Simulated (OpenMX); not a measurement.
# In in OpenMX: reference runs

Aim: a first look at In with PBE, on the cell as given.

All numbers are computed with OpenMX 3.8.5; they aren't measurements. Logs are shortened: lines on timing, memory, paths and dates and some standing lists are left out, and cuts for length are marked.

## (1) The cell of the first run

The cell holds a slab with vacuum, 7 atoms: a = 3.364 Å, b = 3.364 Å, c = 31.200 Å, α = 90.00°, β = 90.00°, γ = 120.00°.

## (2) Single point, PBE (the (0 0 1) slab of In, cut from the database cell, not relaxed)

In.dat reads:

```
System.CurrrentDirectory             ./
System.Name                          In
DATA.PATH                            ./DFT_DATA13
level.of.stdout                      1
level.of.fileout                     1
Species.Number                       2
<Definition.of.Atomic.Species
  In  In7.0-s3p2d2           In_PBE13
  E   H7.0-s2p1              E
Definition.of.Atomic.Species>

Atoms.Number                         9
Atoms.SpeciesAndCoordinates.Unit     FRAC
<Atoms.SpeciesAndCoordinates
    1  In    0.3333333300    0.6666666600    0.2403879859   6.500  6.500
    2  In    0.0000000000    0.0000000000    0.3269253239   6.500  6.500
    3  In    0.6666666700    0.3333333400    0.4134626620   6.500  6.500
    4  In    0.0000000000    0.0000000000    0.5000000000   6.500  6.500
    5  In    0.3333333300    0.6666666600    0.5865373380   6.500  6.500
    6  In    0.0000000000    0.0000000000    0.6730746761   6.500  6.500
    7  In    0.6666666700    0.3333333400    0.7596120141   6.500  6.500
    8  E     0.6666666700    0.3333333400    0.8301258233   0.000  0.000
    9  E     0.3333333300    0.6666666600    0.1698741767   0.000  0.000
Atoms.SpeciesAndCoordinates>

Atoms.UnitVectors.Unit               Ang
<Atoms.UnitVectors
     3.3638438630   -0.0000000000    0.0000000000
    -1.6819219315    2.9131742397    0.0000000000
     0.0000000000    0.0000000000   31.1995625400
Atoms.UnitVectors>

scf.XcType                           GGA-PBE
scf.SpinPolarization                 off
scf.ElectronicTemperature            580.226
scf.energycutoff                     500.0
scf.maxIter                          100
scf.EigenvalueSolver                 band
scf.Kgrid                            9 9 1
scf.Mixing.Type                      rmm-diisk
scf.Init.Mixing.Weight               0.05
scf.Min.Mixing.Weight                0.001
scf.Max.Mixing.Weight                0.3
scf.Mixing.History                   25
scf.Mixing.StartPulay                8
scf.criterion                        1.0e-8
MD.Type                              nomd
```

Potentials or basis: OpenMX 2013 PBE set, In7.0-s3p2d2, grid cutoff 500 Ry.

Launch:

```console
> openmx In.dat -nt 1 > In.std
```

In.out:

```text
Required cutoff energy (Ryd) for 3D-grids = 500.0000
      Used cutoff energy (Ryd) for 3D-grids = 521.0617, 521.0617, 500.8453
  Num. of grids of a-, b-, and c-axes = 40, 40, 420

  Num.Grid1.    40
  Num.Grid2.    40
  Num.Grid3.   420

  Cell_Volume =   2063.228376557228 (Bohr^3)
  GridVol     =      0.003070280322 (Bohr^3)
  Cell vectors (bohr) of the grid cell (gtv)
    gtv_a =  0.158918579236, -0.000000000000,  0.000000000000
    gtv_b = -0.079459289618,  0.137627526750,  0.000000000000
    gtv_c =  0.000000000000,  0.000000000000,  0.140377676581
    |gtv_a| =  0.158918579236
    |gtv_b| =  0.158918579235
    |gtv_c| =  0.140377676581

***********************************************************

***********************************************************
                  SCF history at MD= 1
***********************************************************

   SCF=   1  NormRD=  1.000000000000  Uele= -50.837184495662
   SCF=   2  NormRD=  0.972556583774  Uele= -50.858880584386
   SCF=   3  NormRD=  0.611137993409  Uele= -51.408141390206
   SCF=   4  NormRD=  0.410454344830  Uele= -51.725858806605
   SCF=   5  NormRD=  0.288861386430  Uele= -51.935835216103
   SCF=   6  NormRD=  0.210845033289  Uele= -52.070767911428
   SCF=   7  NormRD=  0.157898935491  Uele= -52.160426501474
   SCF=   8  NormRD=  0.120157695747  Uele= -52.220726814561
   SCF=   9  NormRD=  0.031575982162  Uele= -52.385299828152
   SCF=  10  NormRD=  0.450743534716  Uele= -52.280128849767
   SCF=  11  NormRD=  0.009975063001  Uele= -52.394530593594
   SCF=  12  NormRD=  0.008232767073  Uele= -52.403970993633
   SCF=  13  NormRD=  0.001578551643  Uele= -52.397290589772
   SCF=  14  NormRD=  0.005963060328  Uele= -52.398956665940
   SCF=  15  NormRD=  0.001461570916  Uele= -52.398964530283
   SCF=  16  NormRD=  0.000073537308  Uele= -52.399066255968
   SCF=  17  NormRD=  0.000018616079  Uele= -52.398997574358
   SCF=  18  NormRD=  0.000006860201  Uele= -52.399008615634
   SCF=  19  NormRD=  0.000036938054  Uele= -52.399008164391
   SCF=  20  NormRD=  0.000001225239  Uele= -52.399008000723
   SCF=  21  NormRD=  0.000000822625  Uele= -52.399007215961
   SCF=  22  NormRD=  0.000000180776  Uele= -52.399007195959
   SCF=  23  NormRD=  0.000000017250  Uele= -52.399007197977

***********************************************************
        Total energy (Hartree) at MD = 1
***********************************************************

  Uele.        -52.399007197977

  Ukin.        314.619373769540
  UH0.       -3361.804767706802
  UH1.           0.008974067534
  Una.        -244.760052825423
  Unl.         -50.176844981072
  Uxc0.        -30.979913109983
  Uxc1.        -30.979913109983
  Ucore.      3001.834710800029
  Uhub.          0.000000000000
  Ucs.           0.000000000000
  Uzs.           0.000000000000
  Uzo.           0.000000000000
  Uef.           0.000000000000
  UvdW           0.000000000000
  Utot.       -402.238433096158

  Note:
[... 19 lines left out ...]
  (see also PRB 72, 045121(2005) for the energy contributions)

  Chemical potential (Hartree)      -0.132462878924

***********************************************************
           Eigenvalues (Hartree) of SCF KS-eq.
***********************************************************

   Chemical Potential (Hatree) =  -0.13246287892387
   Number of States            =  91.00000000000004
   Eigenvalues
              Up-spin           Down-spin

   kloop=0
   k1=  -0.44444 k2=  -0.44445 k3=   0.00000

    1   -0.67702066088861  -0.67702066088861
    2   -0.67682306186562  -0.67682306186562
    3   -0.67555004013687  -0.67555004013687
    4   -0.67418344500201  -0.67418344500201
    5   -0.67412887610208  -0.67412887610208
    6   -0.67322700791952  -0.67322700791952
[... 48 lines left out ...]
   55   -0.00479021264775  -0.00479021264775
   56    0.00003828654925   0.00003828654925
   [... 87 higher levels ...]

   kloop=1
   k1=  -0.44444 k2=  -0.33333 k3=   0.00000

    1   -0.67488357680900  -0.67488357680900
    2   -0.67475554405674  -0.67475554405674
    3   -0.67418509914984  -0.67418509914984
    4   -0.67300810892579  -0.67300810892579
    5   -0.67277285485869  -0.67277285485869
    6   -0.67239549351458  -0.67239549351458
[... 48 lines left out ...]
   55   -0.04919803230001  -0.04919803230001
   56   -0.02749415121416  -0.02749415121416
   [... 87 higher levels ...]

   [... 38 further k-points ...]

   kloop=40
   k1=   0.00000 k2=  -0.00000 k3=   0.00000

    1   -0.67437172097851  -0.67437172097851
    2   -0.67431225391832  -0.67431225391832
    3   -0.67304509966157  -0.67304509966157
    4   -0.67275809689685  -0.67275809689685
    5   -0.67251661845175  -0.67251661845175
    6   -0.67176181897312  -0.67176181897312
[... 48 lines left out ...]
   55    0.19642332572984   0.19642332572984
   56    0.19651068941828   0.19651068941828
   [... 87 higher levels ...]

***********************************************************
                   Mulliken populations
***********************************************************

  Total spin moment (muB)   0.000000000

                    Up spin      Down spin     Sum           Diff
      1   In      6.486044469  6.486044469  12.972088938   0.000000000
      2   In      6.501396132  6.501396132  13.002792264   0.000000000
      3   In      6.504933558  6.504933558  13.009867116   0.000000000
      4   In      6.494437418  6.494437418  12.988874835   0.000000000
      5   In      6.504933558  6.504933558  13.009867116   0.000000000
      6   In      6.501396132  6.501396132  13.002792265   0.000000000
      7   In      6.486044469  6.486044469  12.972088938   0.000000000
      8    E      0.010407132  0.010407132   0.020814264   0.000000000
      9    E      0.010407132  0.010407132   0.020814264   0.000000000

 Sum of MulP: up   =    45.50000 down          =    45.50000
              total=    91.00000 ideal(neutral)=    91.00000

  Decomposed Mulliken populations

    1   In          Up spin      Down spin     Sum           Diff
            multiple
  s           0    0.848205106  0.848205106   1.696410212   0.000000000
   sum over m      0.848205106  0.848205106   1.696410212   0.000000000
  s           1    0.003898293  0.003898293   0.007796586   0.000000000
   sum over m      0.003898293  0.003898293   0.007796586   0.000000000
  s           2   -0.000329132 -0.000329132  -0.000658264   0.000000000
   sum over m     -0.000329132 -0.000329132  -0.000658264   0.000000000
   sum over m+mul  0.851774267  0.851774267   1.703548535   0.000000000
  px          0    0.221257347  0.221257347   0.442514695   0.000000000
  py          0    0.221369886  0.221369886   0.442739773   0.000000000
  pz          0    0.187026877  0.187026877   0.374053755   0.000000000
   sum over m      0.629654111  0.629654111   1.259308222   0.000000000
  px          1   -0.017651569 -0.017651569  -0.035303137   0.000000000
  py          1   -0.017702398 -0.017702398  -0.035404795   0.000000000
  pz          1   -0.011598532 -0.011598532  -0.023197065   0.000000000
   sum over m     -0.046952499 -0.046952499  -0.093904997   0.000000000
   sum over m+mul  0.582701613  0.582701613   1.165403225   0.000000000
  d3z^2-r^2   0    0.998896530  0.998896530   1.997793060   0.000000000
  dx^2-y^2    0    0.998419545  0.998419545   1.996839090   0.000000000
  dxy         0    0.998416880  0.998416880   1.996833759   0.000000000
  dxz         0    0.999026938  0.999026938   1.998053875   0.000000000
  dyz         0    0.999027829  0.999027829   1.998055657   0.000000000
   sum over m      4.993787720  4.993787720   9.987575441   0.000000000
  d3z^2-r^2   1    0.008651790  0.008651790   0.017303579   0.000000000
  dx^2-y^2    1    0.014642655  0.014642655   0.029285310   0.000000000
  dxy         1    0.014702976  0.014702976   0.029405953   0.000000000
  dxz         1    0.009893401  0.009893401   0.019786802   0.000000000
  dyz         1    0.009890047  0.009890047   0.019780093   0.000000000
   sum over m      0.057780869  0.057780869   0.115561737   0.000000000
   sum over m+mul  5.051568589  5.051568589  10.103137178   0.000000000
[... 193 lines left out ...]
    8    E          Up spin      Down spin     Sum           Diff
            multiple
  s           0    0.006420462  0.006420462   0.012840925   0.000000000
   sum over m      0.006420462  0.006420462   0.012840925   0.000000000
  s           1    0.003954943  0.003954943   0.007909887   0.000000000
   sum over m      0.003954943  0.003954943   0.007909887   0.000000000
   sum over m+mul  0.010375406  0.010375406   0.020750812   0.000000000
  px          0    0.003809380  0.003809380   0.007618760   0.000000000
  py          0    0.003812338  0.003812338   0.007624676   0.000000000
  pz          0   -0.007589992 -0.007589992  -0.015179983   0.000000000
   sum over m      0.000031726  0.000031726   0.000063453   0.000000000
   sum over m+mul  0.000031726  0.000031726   0.000063453   0.000000000

    9    E          Up spin      Down spin     Sum           Diff
            multiple
  s           0    0.006420462  0.006420462   0.012840925   0.000000000
   sum over m      0.006420462  0.006420462   0.012840925   0.000000000
  s           1    0.003954943  0.003954943   0.007909887   0.000000000
   sum over m      0.003954943  0.003954943   0.007909887   0.000000000
   sum over m+mul  0.010375406  0.010375406   0.020750812   0.000000000
  px          0    0.003809380  0.003809380   0.007618760   0.000000000
  py          0    0.003812338  0.003812338   0.007624676   0.000000000
  pz          0   -0.007589992 -0.007589992  -0.015179983   0.000000000
   sum over m      0.000031726  0.000031726   0.000063453   0.000000000
   sum over m+mul  0.000031726  0.000031726   0.000063453   0.000000000

***********************************************************
       xyz-coordinates (Ang) and forces (Hartree/Bohr)
***********************************************************

<coordinates.forces
  9
    1    In    -0.00000   1.94212   7.50000   0.000013999606 -0.000098533148 -0.003262499658
    2    In     0.00000   0.00000  10.19993  -0.000001641627  0.000000942991  0.002956275785
    3    In     1.68192   0.97106  12.89985  -0.000019724130  0.000192263719 -0.001601247156
    4    In     0.00000   0.00000  15.59978  -0.000000000000 -0.000000000000  0.000000000053
    5    In    -0.00000   1.94212  18.29971   0.000019724131 -0.000192263719  0.001601247077
    6    In     0.00000   0.00000  20.99964   0.000001641627 -0.000000942991 -0.002956275765
    7    In     1.68192   0.97106  23.69956  -0.000013999616  0.000098533148  0.003262499702
    8     E     1.68192   0.97106  25.89956  -0.000000357064  0.000000205777  0.000350815382
    9     E    -0.00000   1.94212   5.30000   0.000000357075 -0.000000205777 -0.000350815382
coordinates.forces>

***********************************************************
       Fractional coordinates of the final structure
***********************************************************

     1     In     0.33333333000000   0.66666666000000   0.24038798590000
     2     In     0.00000000000000   0.00000000000000   0.32692532390000
     3     In     0.66666667000000   0.33333334000000   0.41346266200000
     4     In     0.00000000000000   0.00000000000000   0.50000000000000
     5     In     0.33333333000000   0.66666666000000   0.58653733800000
     6     In     0.00000000000000   0.00000000000000   0.67307467610000
     7     In     0.66666667000000   0.33333334000000   0.75961201410000
     8      E     0.66666667000000   0.33333334000000   0.83012582330000
     9      E     0.33333333000000   0.66666666000000   0.16987417670000
```

Run time: 4.7 min. Hardware: 1 thread of Arm Neoverse V1, shared host; peak memory 2.4 GiB.

What came out:

```yaml
Free_energy: -10945.5081 eV
Largest_force: 0.168 eV/Å
Band_gap_on_the_k_mesh: none (metal or under the smearing width)
Work_function: 3.61 eV
```

Forces in eV/Å, atoms in the order of the input:
```
In   0.001 -0.005 -0.168
In   0.000  0.000  0.152
In  -0.001  0.010 -0.082
In   0.000  0.000  0.000
In   0.001 -0.010  0.082
In   0.000  0.000 -0.152
In  -0.001  0.005  0.168
```

Levels at points of the mesh, in eV from the Fermi level:
| k point | band 41 | band 42 | band 43 | band 44 | band 45 | band 46 | band 47 | band 48 |
| --- | --- | --- | --- | --- | --- | --- | --- | --- |
| (0.00, 0.00, 0.00) | -5.97 | -4.82 | -2.80 | -1.40 | 0.28 | 2.06 | 3.80 | 5.30 |

Caveat: the basis of atomic orbitals isn't converged, which shifts pressures, moduli and gaps.
